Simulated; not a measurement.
## AgI under changes of volume

One of the cells (33.902 Å³/atom); the others are scaled copies at fixed shape and fractional positions:

```
I Ag
1.0
     0.00000    3.23650    3.23650
     3.23650    0.00000    3.23650
     3.23650    3.23650    0.00000
I Ag
1 1
Direct
  0.75000 0.75000 0.75000
  0.00000 0.00000 0.00000
```

Measurements of this composition are mostly on another form, of space group No. 229.

| Property | Result |
| --- | --- |
| Program | unnamed code |
| Functional | LDA |
| Potentials or basis | all-electron LAPW, scalar-relativistic |
| Cutoff | 251 eV (chosen from the basis error) |
| Basis error allowed | 0.001 eV/atom |
| k mesh | 7 × 7 × 7 |
| Occupations | fermi-dirac, width 0.05 eV |
| Spin | no spin polarisation |

| volume (Å³/atom) | energy over the lowest point (meV/atom) | pressure (GPa) |
| --- | --- | --- |
| 31.868 | 0.00 | 0.2 |
| 32.546 | 1.14 | -0.7 |
| 33.224 | 5.64 | -1.4 |
| 33.902 | 13.04 | -2.1 |
| 34.580 | 22.99 | -2.6 |
| 35.258 | ? | ? |
| 35.936 | 49.24 | -3.5 |

Problem. What does the run at 35.258 Å³/atom give?

Solution. Energy over the lowest point 35.15 meV/atom; pressure -3.1 GPa.

Worked out: A Birch-Murnaghan fit of order 3 (a polynomial in V^(-2/3)) to the other rows has its minimum at 31.99 Å³/atom with B0 = V·E''(V) = 42 GPa and B' = 5.4. It gives 35.15 meV/atom at 35.258 Å³/atom, against the run's 35.15, and -dE/dV = -3.1 GPa, against -3.1.

Energies are extrapolated to zero smearing.

Time and hardware: 7 timed runs behind this (LDA single point; inputs of 2 atoms) took 11 to 16 s of wall time each (median 11 s), on one thread of Intel Xeon at 2.7 GHz. Launch command: `dft run input.yaml --threads 1 --pin off --max-ram 3072MiB --backend cpu --events-out ev --progress --plain --runs-dir out`. The hosts were shared with other jobs. The program was a development build.
